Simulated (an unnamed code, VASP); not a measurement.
# Two plane-wave programs on ZrO2

File INCAR:

```
SYSTEM = ZrO2
PREC = Accurate
ENCUT = 520
EDIFF = 1E-7
ISMEAR = -1
SIGMA = 0.05
LREAL = .FALSE.
LASPH = .TRUE.
NELM = 60
ALGO = Normal
ISIF = 2
LWAVE = .FALSE.
LCHARG = .TRUE.
GGA = PE
LELF = .TRUE.
LVHAR = .TRUE.
NBANDS = 46
```

KPOINTS

```
regular mesh
0
G
  6 6 6
  0 0 0
```

The input POSCAR:

```
ZrO2
1.0
    5.4206002078      0.0000000000      0.0000000000
   -1.9380668938      5.0684057274      0.0000000000
   -1.7099167322     -2.4858155556      4.8865885436
Zr O
3 6
Direct
    0.5000010000      0.0039430000      0.0054380000
    0.6771490000      0.8073610000      0.4926660000
    0.3236750000      0.1835600000      0.5028380000
    0.3323100000      0.8307870000      0.2291100000
    0.8697260000      0.0334560000      0.2909400000
    0.4639000000      0.6249900000      0.7170660000
    0.1446600000      0.9763490000      0.7228340000
    0.5399570000      0.3755730000      0.2917950000
    0.6686990000      0.1676310000      0.7620990000
```

File input.yaml:

```yaml
crystal:
  lattice:
    - [5.4206002078, 0.0, 0.0]
    - [-1.9380668938, 5.0684057274, 0.0]
    - [-1.7099167322, -2.4858155556, 4.8865885436]
  atoms:
    - { symbol: Zr, position: [0.500001, 0.003943, 0.005438] }
    - { symbol: Zr, position: [0.677149, 0.807361, 0.492666] }
    - { symbol: Zr, position: [0.323675, 0.18356, 0.502838] }
    - { symbol: O, position: [0.33231, 0.830787, 0.22911] }
    - { symbol: O, position: [0.869726, 0.033456, 0.29094] }
    - { symbol: O, position: [0.4639, 0.62499, 0.717066] }
    - { symbol: O, position: [0.14466, 0.976349, 0.722834] }
    - { symbol: O, position: [0.539957, 0.375573, 0.291795] }
    - { symbol: O, position: [0.668699, 0.167631, 0.762099] }
hamiltonian:
  xc: pbe
  pseudopotentials: { kind: paw }
kpoints:
  mp_grid: { grid: [6, 6, 6] }
scf:
  occupations: { method: fermi_dirac, width: 0.05 }
output:
  forces: true
  stress: true
  eigenvalues: true
```

Change from the starting cell: atoms moved at random, drawn with an rms of 0.05 Å.

Alike in both runs: task single point; functional PBE; k mesh 6 × 6 × 6; occupations fermi-dirac, width 0.05 eV; no spin polarisation.

|  | VASP | unnamed code |
| --- | --- | --- |
| version | VASP 6.6.1 | unnamed code |
| potentials or method | VASP PAW PBE potentials, release 64 (Zr_sv, O) | unnamed-code PAW |
| plane-wave cutoff (eV) | 520 | 420 |
| valence electrons in the cell | 72 | 72 |

The unnamed code gave:

- gap on the k mesh at the Fermi level (eV): 4.12
- least direct gap on the mesh (eV): 4.47
- pressure (GPa): 3.8
- largest component of the traceless stress (GPa): 0.89
- rms of the force components (eV/Å): 0.576

**Question.** Estimate VASP's values.

**Answer.** gap on the k mesh at the Fermi level (eV): 4.11; least direct gap on the mesh (eV): 4.46; pressure (GPa): 4.1; largest component of the traceless stress (GPa): 0.93; rms of the force components (eV/Å): 0.584.

Atom by atom the forces differ by 0.013 eV/Å (rms over components). The functional is the same, so the differences come from potentials, cutoffs and numerics.

Caveats: the pressure holds a Pulay correction of +0.5 GPa for the finite cutoff (unnamed code). A k mesh can miss the band edges.

How long it took:

- unnamed code: 17 s of wall time on 4 threads of an Arm Neoverse V1, started by `dft run input.yaml --threads 4 --pin off --max-ram 11264MiB --backend cpu --events-out ev --progress --plain --runs-dir out`.

Each time is that of a single run on a host shared with other jobs, which can slow it. A run may also have computed things that aren't shown. The unnamed code was a development build.
